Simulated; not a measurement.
Write the native input for the program that does the following.

```
Task                : elastic constants
Functional          : PBEsol
Dispersion          : D4
Potentials or basis : built-in PAW
Cutoff              : 420 eV (not typed: the program's choice for these potentials)
k mesh              : 4 × 4 × 4
Occupations         : methfessel-paxton, width 0.05 eV
Spin                : no spin polarisation
Atoms under strain  : relaxed
```

ThPb3:

```
CELL_PARAMETERS angstrom
4.85500 0.00000 0.00000
0.00000 4.85500 0.00000
0.00000 0.00000 4.85500
ATOMIC_POSITIONS crystal
Th 0.00000 0.00000 0.00000
Pb 0.50000 0.50000 0.00000
Pb 0.50000 0.00000 0.50000
Pb 0.00000 0.50000 0.50000
```

The input as run:

input.yaml

```yaml
crystal:
  lattice:
    - [4.855, 0.0, 0.0]
    - [0.0, 4.855, 0.0]
    - [0.0, 0.0, 4.855]
  atoms:
    - { symbol: Th, position: [0.0, 0.0, 0.0] }
    - { symbol: Pb, position: [0.5, 0.5, 0.0] }
    - { symbol: Pb, position: [0.5, 0.0, 0.5] }
    - { symbol: Pb, position: [0.0, 0.5, 0.5] }
hamiltonian:
  xc: pbesol
  pseudopotentials: { kind: paw, core: large }
  dispersion: d4
kpoints:
  mp_grid: { grid: [4, 4, 4] }
scf:
  occupations: { method: methfessel_paxton, width: 0.05 }
  lower_state_search: full
output:
  forces: true
  stress: true
elastic:
  mode: relaxed_ion
  stencil: two_point
```

Potentials or basis: built-in PAW.

Command:

```console
$ dft run input.yaml --threads 2 --pin off --max-ram 5120MiB --backend cpu --events-out ev --progress --plain --runs-dir out
```

It gave:

```yaml
Pressure: -2.2 GPa
Band_gap_on_the_k_mesh: none (metal or under the smearing width)
Elastic_constants_C11_C12_C44: -178, 171, 25 GPa
Voigt_bulk_modulus: 55 GPa
```

Caveat: the elastic tensor has a negative eigenvalue, so either the cell is unstable as it stands or the mesh is too thin; spin-orbit coupling is left out, which moves the levels of the heavy elements; pairwise dispersion overbinds metals, which lowers pressure and volume; the PAW data sets come from PBE, with cores solved anew for the run's functional, which leaves a small shift of forces and pressure.

It took 13 s on 2 threads of Arm Neoverse V1, on a shared host, peak memory 0.45 GiB.
